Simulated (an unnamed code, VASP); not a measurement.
# AgI (Iodargyrite): VASP beside the unnamed code

```xyz
4
Lattice="4.4963 0.0000 0.0000 -2.2482 3.8939 0.0000 0.0000 0.0000 7.3665" Properties=species:S:1:pos:R:3 pbc="T T T"
I     0.0000    2.5959    3.6832
I     2.2482    1.2980    0.0000
Ag    0.0000    2.5959    0.9576
Ag    2.2482    1.2980    4.6409
```

Change from the starting cell: volume scaled by 0.94.

Alike in both runs: task single point; functional PBEsol; k mesh 7 × 7 × 4; occupations fermi-dirac, width 0.05 eV; no spin polarisation.

```csv
,VASP,unnamed code
version,VASP 6.6.1,unnamed code
potentials or method,"VASP PAW PBE potentials, release 64 (I, Ag)",unnamed-code PAW
plane-wave cutoff (eV),520,420
valence electrons in the cell,36,72
```

|  | VASP | unnamed code | unnamed code less VASP |
| --- | --- | --- | --- |
| gap on the k mesh at the Fermi level (eV) | 1.24 | 1.24 | -0.004 |
| least direct gap on the mesh (eV) | 1.24 | 1.24 | -0.004 |
| pressure (GPa) | 1.5 | 1.5 | +0.06 |
| largest component of the traceless stress (GPa) | 0.51 | 0.52 | +0.003 |
| rms of the force components (eV/Å) | 0.058 | 0.059 | +0.0001 |

Atom by atom the forces differ by 0.000 eV/Å (rms over components). The two sets of potentials don't hold the same shells in valence.

Caveats: spin-orbit coupling is left out, which moves the levels of the heavy elements; the PAW data sets were made with another functional, which shifts forces and pressure a little (VASP); odd divisions of the mesh miss points on the zone boundary, where band edges often lie, so the gap on the mesh can be too wide (unnamed code); the PAW data sets come from PBE, with cores solved anew for the run's functional, which leaves a small shift of forces and pressure (unnamed code).

Run times:

- unnamed code: 8.7 s of wall time on 2 threads of an Intel Xeon at 2.7 GHz, started by `dft run input.yaml --threads 2 --pin off --max-ram 5632MiB --backend cpu --events-out ev --progress --plain --runs-dir out`.

Each time is that of a single run on a shared host, so it is rough. A run may also have computed things that aren't shown. The unnamed code was a development build.
